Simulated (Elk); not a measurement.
# PbS (Cmcm) in Elk: equation of state

How stiff is PbS in PBEsol, and what volume does it want? The cell is scaled to several volumes.

All numbers are computed with Elk 11.2.3 (patched build); they aren't measurements. Logs are shortened: lines on timing, memory, paths and dates and some standing lists are left out, and cuts for length are marked.

## 1. The crystal as given

The structure is orthorhombic, space group Cmcm (No. 63). The conventional cell has a = 4.160 Å, b = 11.983 Å, c = 4.279 Å, α = 90.00°, β = 90.00°, γ = 90.00°. Pb (site symmetry m2m) is surrounded by 5 S at 2.69 to 2.99 Å. Around S (site symmetry m2m) lie 5 Pb at 2.69 to 2.99 Å.

Measurements of this composition are mostly on another form, of space group No. 225.

## 2. Equation of state, PBEsol, 25.06 Å³/atom (volume scaled by 0.94)

File elk.in:

```
tasks
  0

xctype
  22

rgkmax
  10.0

gmaxvr
  20.0

lmaxapw
  10

lmaxo
  10

nrmtscf
  1.5

nxlo
  2

lorbcnd
  .true.

nempty
  8

epspot
  1e-06

epsengy
  1e-05

maxscl
  120

stype
  3

swidth
  0.001837466

tforce
  .true.

sppath
  './'

avec
  3.85030331016 -11.09078596201 0.00000000000
  3.85030331016 11.09078596201 0.00000000000
  0.00000000000 0.00000000000 7.92166265143

atoms
  2
  'Pb.in'
  2
  0.1305633500 0.8694366500 0.2500000000   0.000 0.000 0.000
  0.8694366500 0.1305633500 0.7500000000   0.000 0.000 0.000
  'S.in'
  2
  0.3547970900 0.6452029100 0.2500000000   0.000 0.000 0.000
  0.6452029100 0.3547970900 0.7500000000   0.000 0.000 0.000

ngridk
  7 7 6
```

File Pb.in:

```
 'Pb'                                       : spsymb
 'lead'                                     : spname
  -82.0000                                  : spzn
   377702.4943                              : spmass
  0.220863E-06    2.6600    53.2955    700    : rminsp, rmt, rmaxsp, nrmt
  24                                        : nstsp
   1   0   1   2.00000  T                   : nsp, lsp, ksp, occsp, spcore
   2   0   1   2.00000  T
   2   1   1   2.00000  T
   2   1   2   4.00000  T
   3   0   1   2.00000  T
   3   1   1   2.00000  T
   3   1   2   4.00000  T
   3   2   2   4.00000  T
   3   2   3   6.00000  T
   4   0   1   2.00000  T
   4   1   1   2.00000  T
   4   1   2   4.00000  T
   4   2   2   4.00000  T
   4   2   3   6.00000  T
   4   3   3   6.00000  T
   4   3   4   8.00000  T
   5   0   1   2.00000  T
   5   1   1   2.00000  T
   5   1   2   4.00000  T
   5   2   2   4.00000  F
   5   2   3   6.00000  F
   6   0   1   2.00000  F
   6   1   1   1.00000  F
   6   1   2   1.00000  F
   1                                        : apword
    0.1500   0  F                           : apwe0, apwdm, apwve
   0                                        : nlx
   5                                        : nlorb
   0   2                                    : lorbl, lorbord
    0.1500   0  F                           : lorbe0, lorbdm, lorbve
    0.1500   1  F
   1   2                                    : lorbl, lorbord
    0.1500   0  F                           : lorbe0, lorbdm, lorbve
    0.1500   1  F
   2   2                                    : lorbl, lorbord
    0.1500   0  F                           : lorbe0, lorbdm, lorbve
    0.1500   1  F
   2   2                                    : lorbl, lorbord
    0.1500   0  F                           : lorbe0, lorbdm, lorbve
   -0.7322   0  T
   0   2                                    : lorbl, lorbord
    0.1500   0  F                           : lorbe0, lorbdm, lorbve
   -0.4439   0  T
```

File S.in:

```
 'S'                                        : spsymb
 'sulphur'                                  : spname
  -16.0000                                  : spzn
   58450.91931                              : spmass
  0.500000E-06    2.0900    35.5775    400    : rminsp, rmt, rmaxsp, nrmt
   7                                        : nstsp
   1   0   1   2.00000  T                   : nsp, lsp, ksp, occsp, spcore
   2   0   1   2.00000  T
   2   1   1   2.00000  T
   2   1   2   4.00000  T
   3   0   1   2.00000  F
   3   1   1   2.00000  F
   3   1   2   2.00000  F
   1                                        : apword
    0.1500   0  F                           : apwe0, apwdm, apwve
   0                                        : nlx
  4    : nlorb
   0   2                                    : lorbl, lorbord
    0.1500   0  F                           : lorbe0, lorbdm, lorbve
    0.1500   1  F
   1   2                                    : lorbl, lorbord
    0.1500   0  F                           : lorbe0, lorbdm, lorbve
    0.1500   1  F
   0   2                                    : lorbl, lorbord
    0.1500   0  F                           : lorbe0, lorbdm, lorbve
   -0.6346   0  T
   2   2
    0.3000   0  F
    0.3000   1  F
```

Potentials or basis: APW+lo converged.

Launch:

```
> OMP_NUM_THREADS=4 elk
```

INFO.OUT:

```text
┌─────────────────────────┐
│ Elk code version 11.2.3 │
└─────────────────────────┘

All units are atomic (Hartree, Bohr, etc.)

┌─────────────────────────────────────────────────┐
│ Ground-state run starting from atomic densities │
└─────────────────────────────────────────────────┘

Lattice vectors :
   3.850303310      -11.09078596       0.000000000
   3.850303310       11.09078596       0.000000000
   0.000000000       0.000000000       7.921662651

Reciprocal lattice vectors :
  0.8159338111     -0.2832614987       0.000000000
  0.8159338111      0.2832614987      -0.000000000
  -0.000000000       0.000000000      0.7931649685

Unit cell volume      :    676.5557761
Brillouin zone volume :   0.3666367537

Muffin-tin inner radius fraction :   0.1000000000E-01

Nuclei treated as point charges

Species : 1 (Pb)
 parameters loaded from : Pb.in
 name : lead
 nuclear charge    :   -82.00000000
 electronic charge :    82.00000000
 atomic mass :    377702.4943
 muffin-tin radius :    2.660000000
 number of radial points in muffin-tin :   1049
 inner part over the whole radius :   0.9973019989E-02
 number on inner part of muffin-tin    :    760
 approximate nuclear radius :   0.1047603524E-03
 number of mesh points to nuclear radius :    413
 atomic positions (lattice), magnetic fields (Cartesian) :
  1 :   0.13056335  0.36943665  0.25000000    0.00000000  0.00000000  0.00000000
  2 :  -0.13056335 -0.36943665 -0.25000000    0.00000000  0.00000000  0.00000000

Species : 2 (S)
 parameters loaded from : S.in
 name : sulphur
 nuclear charge    :   -16.00000000
 electronic charge :    16.00000000
 atomic mass :    58450.91931
 muffin-tin radius :    2.090000000
 number of radial points in muffin-tin :    597
 inner part over the whole radius :   0.9834520941E-02
 number on inner part of muffin-tin    :    421
 approximate nuclear radius :   0.6195814986E-04
 number of mesh points to nuclear radius :    200
 atomic positions (lattice), magnetic fields (Cartesian) :
  1 :   0.35479709  0.14520291  0.25000000    0.00000000  0.00000000  0.00000000
  2 :  -0.35479709 -0.14520291 -0.25000000    0.00000000  0.00000000  0.00000000

Total number of atoms per unit cell :    4
Total muffin-tin volume :    234.1569329
 ratio of muffin-tin to unit cell volume :   0.3461014468

Spin treatment :
 spin-unpolarised

Number of Bravais lattice symmetries :    8
Number of crystal symmetries         :    8
Crystal has inversion symmetry
Real symmetric eigensolver will be used

k-point grid :      7     7     6
k-point offset :    0.000000000       0.000000000       0.000000000
k-point set is reduced with full crystal symmetry group
Total number of k-points :       64

Muffin-tin radius times maximum |G+k| :    10.00000000
 using average radius
Maximum |G+k| for APW functions       :    4.210526316
Maximum (1/2)|G+k|²                   :    8.864265928
Maximum |G| for potential and density :    20.00000000
Constant for pseudocharge density :   13
 order of it for each species :   20  20
 order of it for pair densities of each species (exact exchange by exxq0 0: 24) :   20  15
Radial integration step length :    1

G-vector grid sizes :     75    75    54
Number of G-vectors :    91357

Maximum angular momentum used for
 APW functions            :   10
 outer part of muffin-tin :   10
 inner part of muffin-tin :    2

Total nuclear charge    :   -196.0000000
Total core charge       :    156.0000000
Total valence charge    :    40.00000000
Total excess charge     :    0.000000000
Total electronic charge :    196.0000000

Effective Wigner radius, rₛ :   0.9375324500

Number of empty states         :     32
Total number of valence states :     53
Total number of core states    :    156

Conduction state local-orbitals added automatically
Third-order local-orbitals added for an l without core states : F
Total number of local-orbitals :    598

Exchange-correlation functional :     22     0     0
 PBEsol, Phys. Rev. Lett. 100, 136406 (2008)
 gradient requirement :    1
 generalised gradient approximation (GGA)

Smearing type :    3
[... 16 lines left out ...]

Energies :
 Fermi                       :     0.86437247800815E-01
 sum of occupied eigenvalues :     -26346.315019931
 electron kinetic            :      49520.407063120
 core electron kinetic       :      49236.075505615
 Coulomb                     :     -91345.523592550
 Coulomb potential           :     -74778.124321432
 nuclear-nuclear             :     -3125.2673886926
 electron-nuclear            :     -101704.63493012
 Madelung                    :     -53956.461431834
 xc potential                :     -1088.5977616184
 exchange                    :     -806.64076782060
 correlation                 :     -12.769261001388
 electron entropic           :    -0.22373778836604E-09
 total energy                :     -42644.526558253

Density of states at Fermi energy :   0.3694102832E-05
 (states/Hartree/unit cell)

Estimated indirect band gap :   0.6044440384E-01
 from k-point 11 to k-point 6
Estimated direct band gap   :   0.6471022053E-01
 at k-point 48

Charges :
 core                        :    156.0000000
 valence                     :    40.00000000
 interstitial                :    7.549645582
 muffin-tins (core leakage)
  species : 1 (Pb)
   atom 1                    :    79.78175884     (  0.2397412727E-02)
   atom 2                    :    79.78175884     (  0.2397412727E-02)
  species : 2 (S)
   atom 1                    :    14.44341836     (  0.1446821368E-03)
   atom 2                    :    14.44341836     (  0.1446821368E-03)
 total in muffin-tins        :    188.4503544
 total calculated charge     :    195.9949093
 total charge                :    196.0000000
 error                       :   0.5090725109E-02

┌─────────────────┐
│ Loop number : 2 │
└─────────────────┘

Energies :
 Fermi                       :     0.87777547582951E-01
 sum of occupied eigenvalues :     -26346.218739319
 electron kinetic            :      49519.424676779
 core electron kinetic       :      49235.235453272
 Coulomb                     :     -91345.588247358
 Coulomb potential           :     -74777.938477278
 nuclear-nuclear             :     -3125.2673886926
 electron-nuclear            :     -101704.94648338
 Madelung                    :     -53956.619008719
 xc potential                :     -1087.7049388196
 exchange                    :     -806.64013900967
 correlation                 :     -12.769437382169
 electron entropic           :    -0.24459499991117E-09
 total energy                :     -42645.573146971

Density of states at Fermi energy :   0.4058300532E-05
 (states/Hartree/unit cell)

Estimated indirect band gap :   0.6026655268E-01
 from k-point 11 to k-point 6
Estimated direct band gap   :   0.6432048699E-01
 at k-point 48

Charges :
 core                        :    156.0000000
 valence                     :    40.00000000
 interstitial                :    7.555875788
 muffin-tins (core leakage)
  species : 1 (Pb)
   atom 1                    :    79.78568659     (  0.2395145976E-02)
   atom 2                    :    79.78568659     (  0.2395145976E-02)
  species : 2 (S)
   atom 1                    :    14.43637552     (  0.1447973653E-03)
   atom 2                    :    14.43637552     (  0.1447973653E-03)
 total in muffin-tins        :    188.4441242
 total calculated charge     :    195.9949136
 total charge                :    196.0000000
 error                       :   0.5086399145E-02

RMS change in Kohn-Sham potential (target) :   0.2240787700     (  0.1000000000E-05)
Absolute change in total energy (target)   :    1.046588719     (  0.1000000000E-04)

[... 15 loops left out; their totals and residuals stand in TOTENERGY.OUT and RMSDVS.OUT ...]

┌──────────────────┐
│ Loop number : 18 │
└──────────────────┘

Energies :
 Fermi                       :     0.22608295277591
 sum of occupied eigenvalues :     -26325.360843641
 electron kinetic            :      49522.910493916
 core electron kinetic       :      49236.001282591
 Coulomb                     :     -91346.863137533
 Coulomb potential           :     -74769.401712439
 nuclear-nuclear             :     -3125.2673886926
 electron-nuclear            :     -101715.65253969
 Madelung                    :     -53962.162281313
 xc potential                :     -1078.8696251183
 exchange                    :     -806.59732296591
 correlation                 :     -12.776944011534
 electron entropic           :    -0.38227282309360E-07
 total energy                :     -42643.326910632

Density of states at Fermi energy :   0.9672741773E-03
 (states/Hartree/unit cell)

Estimated indirect band gap :   0.3741139324E-01
 from k-point 48 to k-point 15
Estimated direct band gap   :   0.4793645817E-01
 at k-point 48

Charges :
 core                        :    156.0000000
 valence                     :    40.00000000
 interstitial                :    7.762183258
 muffin-tins (core leakage)
  species : 1 (Pb)
   atom 1                    :    79.97273522     (  0.2293026338E-02)
   atom 2                    :    79.97273522     (  0.2293026338E-02)
  species : 2 (S)
   atom 1                    :    14.14617315     (  0.1456552343E-03)
   atom 2                    :    14.14617315     (  0.1456552343E-03)
 total in muffin-tins        :    188.2378167
 total calculated charge     :    195.9951172
 total charge                :    196.0000000
 error                       :   0.4882779673E-02

RMS change in Kohn-Sham potential (target) :   0.4622240406E-08 (  0.1000000000E-05)
Absolute change in total energy (target)   :   0.5044326826E-05 (  0.1000000000E-04)

Convergence targets achieved

┌──────────────────┐
│ Loop number : 19 │
└──────────────────┘

Energies :
 Fermi                       :     0.22608295389580
 sum of occupied eigenvalues :     -26325.360843505
 electron kinetic            :      49522.910494091
 core electron kinetic       :      49236.001282760
 Coulomb                     :     -91346.863137620
 Coulomb potential           :     -74769.401712492
 nuclear-nuclear             :     -3125.2673886926
 electron-nuclear            :     -101715.65253980
 Madelung                    :     -53962.162281374
 xc potential                :     -1078.8696251041
 exchange                    :     -806.59732296663
 correlation                 :     -12.776944011530
 electron entropic           :    -0.38227285197284E-07
 total energy                :     -42643.326910545

Density of states at Fermi energy :   0.9672742575E-03
 (states/Hartree/unit cell)

Estimated indirect band gap :   0.3741139292E-01
 from k-point 48 to k-point 15
Estimated direct band gap   :   0.4793645793E-01
 at k-point 48

Charges :
 core                        :    156.0000000
 valence                     :    40.00000000
 interstitial                :    7.762183260
 muffin-tins (core leakage)
  species : 1 (Pb)
   atom 1                    :    79.97273522     (  0.2293026340E-02)
   atom 2                    :    79.97273522     (  0.2293026340E-02)
  species : 2 (S)
   atom 1                    :    14.14617315     (  0.1456552345E-03)
   atom 2                    :    14.14617315     (  0.1456552345E-03)
 total in muffin-tins        :    188.2378167
 total calculated charge     :    195.9951172
 total charge                :    196.0000000
 error                       :   0.4882779678E-02

┌──────────────────────────────┐
│ Self-consistent loop stopped │
└──────────────────────────────┘

Warning : core states of species 1 leak from the muffin-tin :   0.2293026340E-02

Warning : core states of species 2 leak from the muffin-tin :   0.1456552345E-03

Wrote STATE.OUT

Warning : forces can be off the total's slope at a low rgkmax or by a GGA

Forces :
 species :    1 (Pb)
  atom :    1
   Hellmann-Feynman          :    -0.00000000    0.02515535    0.00000000
   IBS                       :     0.00000000   -0.01744682   -0.00000000
   total force               :    -0.00000000    0.00770853    0.00000000
   total magnitude           :     0.00770853
  atom :    2
   Hellmann-Feynman          :     0.00000000   -0.02515535    0.00000000
   IBS                       :    -0.00000000    0.01744682    0.00000000
   total force               :     0.00000000   -0.00770853    0.00000000
   total magnitude           :     0.00770853
 species :    2 (S)
  atom :    1
   Hellmann-Feynman          :     0.00000000   -0.21075348    0.00000000
   IBS                       :    -0.00000000    0.20532778    0.00000000
   total force               :     0.00000000   -0.00542570    0.00000000
   total magnitude           :     0.00542570
  atom :    2
   Hellmann-Feynman          :    -0.00000000    0.21075348    0.00000000
   IBS                       :     0.00000000   -0.20532778    0.00000000
   total force               :    -0.00000000    0.00542570    0.00000000
   total magnitude           :     0.00542570
```

It took 2.6 min on 4 threads of AMD EPYC 9R45 (Zen 5), shared host; peak memory 0.95 GiB.

Results:

* Free energy: -1160384.0394 eV
* Largest force: 0.396 eV/Å
* Band gap on the k mesh: 1.02 eV, indirect (least direct gap 1.30 eV)

Caveat: spin-orbit coupling is left out, which as a rule narrows the gap of such compounds by several tenths of an eV; an odd mesh through Γ misses points on the zone boundary, where band edges often lie; forces at this basis size can be off by some per cent; some core charge leaks from the spheres.

## 3. Equation of state, PBEsol, 25.60 Å³/atom (volume scaled by 0.96)

Edit elk.in of step 2 so:

```diff
@@ -52,5 +52,5 @@
 avec
-  3.85030331016 -11.09078596201 0.00000000000
-  3.85030331016 11.09078596201 0.00000000000
-  0.00000000000 0.00000000000 7.92166265143
+  3.87741901564 -11.16889266190 0.00000000000
+  3.87741901564 11.16889266190 0.00000000000
+  0.00000000000 0.00000000000 7.97745084619
```

Pb.in is that of step 2.

S.in is that of step 2.

Potentials or basis: APW+lo converged.

Launch:

```
> OMP_NUM_THREADS=4 elk
```

Wall time 2.7 min (4 threads of AMD EPYC 9R45 (Zen 5), shared host); peak memory 0.97 GiB.

Results (log left out):

- Free energy: -1160384.0536 eV
- Largest force: 0.251 eV/Å
- Band gap on the k mesh: 1.07 eV, indirect (least direct gap 1.34 eV)

Caveat: spin-orbit coupling is left out, which as a rule narrows the gap of such compounds by several tenths of an eV; an odd mesh through Γ misses points on the zone boundary, where band edges often lie; forces at this basis size can be off by some per cent; some core charge leaks from the spheres.

## 4. Equation of state, PBEsol, 26.13 Å³/atom (volume scaled by 0.98)

Edit elk.in of step 3 so:

```diff
@@ -52,5 +52,5 @@
 avec
-  3.87741901564 -11.16889266190 0.00000000000
-  3.87741901564 11.16889266190 0.00000000000
-  0.00000000000 0.00000000000 7.97745084619
+  3.90416068140 -11.24592194200 0.00000000000
+  3.90416068140 11.24592194200 0.00000000000
+  0.00000000000 0.00000000000 8.03246948720
```

Pb.in is that of step 3.

S.in is that of step 3.

Launch:

```
> OMP_NUM_THREADS=4 elk
```

It took 2.6 min on 4 threads of AMD EPYC 9R45 (Zen 5), shared host; peak memory 0.98 GiB.

Results (log left out):

- Free energy: -1160384.0512 eV
- Largest force: 0.116 eV/Å
- Band gap on the k mesh: 1.12 eV, indirect (least direct gap 1.35 eV)

Caveat: spin-orbit coupling is left out, which as a rule narrows the gap of such compounds by several tenths of an eV; an odd mesh through Γ misses points on the zone boundary, where band edges often lie; forces at this basis size can be off by some per cent; some core charge leaks from the spheres.

[end of part 1 of 2]
